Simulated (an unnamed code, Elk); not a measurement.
# Where the states of AlIr lie

```cif
data_structure
_symmetry_space_group_name_H-M 'Pm-3m'
_symmetry_Int_Tables_number 221
_cell_length_a 2.9946
_cell_length_b 2.9946
_cell_length_c 2.9946
_cell_angle_alpha 90.000
_cell_angle_beta 90.000
_cell_angle_gamma 90.000
_cell_volume 26.85
loop_
_atom_site_label
_atom_site_type_symbol
_atom_site_symmetry_multiplicity
_atom_site_Wyckoff_symbol
_atom_site_fract_x
_atom_site_fract_y
_atom_site_fract_z
_atom_site_occupancy
Al1 Al 1 a 0.00000 0.00000 0.00000 1
Ir1 Ir 1 b 0.50000 0.50000 0.50000 1
```

The runs use the primitive cell with vectors (2.995, 0.000, 0.000), (0.000, 2.995, 0.000), (0.000, 0.000, 2.995) Å, to which the k mesh refers.

Structure from Materials Project entry mp-1885 (possibly hypothetical), not relaxed further.

No spin–orbit coupling, which matters for the heavy atoms here.

Level of theory: Elk 11.2.3 with local patches, DFT, PBE, all-electron APW+lo, Dirac cores, scalar-relativistic bands.

Sampling and basis: a Γ-centred 10×10×10 k mesh, Fermi–Dirac smearing of 0.0272 eV, R·Kmax = 8 on the mean sphere radius, lmax = 10, no spin polarisation; Elk's stock basis has no local orbital for empty d or f shells, so empty levels can lie too high; the unnamed code's LAPW agrees with Elk's plain run of this crystal in finding no gap (where the two part, Elk's levels and gaps are left out).

States per eV and cell, averaged over 0.6 eV, from -12.5 to 6.4 eV, with energies (bin centres) from the Fermi level; empty bins are left out. The partial columns, the largest 4 alone, are parts inside the muffin-tin spheres by angular momentum, or the part between the spheres (interstitial), summed over atoms of an element.

```tsv
E (eV)	total	Ir d	interstitial	Al p	Ir p
-12.3	0.03	0.00	0.02	0.00	0.00
-11.7	0.12	0.00	0.06	0.00	0.00
-11.1	0.17	0.00	0.09	0.00	0.01
-10.5	0.23	0.00	0.11	0.01	0.01
-10.0	0.28	0.01	0.14	0.01	0.01
-9.4	0.37	0.03	0.18	0.01	0.02
-8.8	0.51	0.06	0.24	0.02	0.03
-8.2	0.96	0.26	0.41	0.03	0.04
-7.6	0.76	0.26	0.31	0.02	0.03
-7.1	0.55	0.17	0.23	0.03	0.03
-6.5	1.29	0.53	0.47	0.09	0.05
-5.9	1.95	1.01	0.64	0.11	0.06
-5.3	1.66	1.05	0.46	0.07	0.05
-4.8	1.27	0.79	0.35	0.06	0.06
-4.2	1.90	1.23	0.46	0.08	0.08
-3.6	2.24	1.56	0.46	0.08	0.06
-3.0	2.75	2.07	0.47	0.06	0.07
-2.4	2.02	1.53	0.33	0.03	0.07
-1.9	1.02	0.74	0.17	0.02	0.06
-1.3	0.33	0.18	0.09	0.01	0.04
-0.7	0.17	0.08	0.05	0.01	0.02
-0.1	0.47	0.34	0.07	0.02	0.02
0.5	1.24	0.84	0.19	0.05	0.05
1.0	0.79	0.41	0.18	0.05	0.06
1.6	0.55	0.22	0.16	0.05	0.06
2.2	0.45	0.14	0.14	0.04	0.04
2.8	0.58	0.16	0.17	0.04	0.04
3.3	0.75	0.19	0.23	0.04	0.06
3.9	0.97	0.23	0.31	0.07	0.08
4.5	0.85	0.18	0.29	0.08	0.08
5.1	0.89	0.20	0.31	0.09	0.08
5.7	0.97	0.21	0.37	0.11	0.08
6.2	0.98	0.19	0.44	0.10	0.06
```

(1) Which of the resolved shells contributes most within 0.3 eV of the Fermi level?

(2) Where is the centre of the filled Ir d states between -15 eV and the top of the filled states?

Answers

(1) Ir d, with 72 % of all states there; Ir s follows with 5 %.

(2) -4.06 eV from the Fermi level.

Wall times with 2 atoms in the input: unnamed code, 24 s on one thread of Intel Xeon Platinum 8581C (Emerald Rapids). Some hosts were shared with other jobs. The unnamed code was a development build.
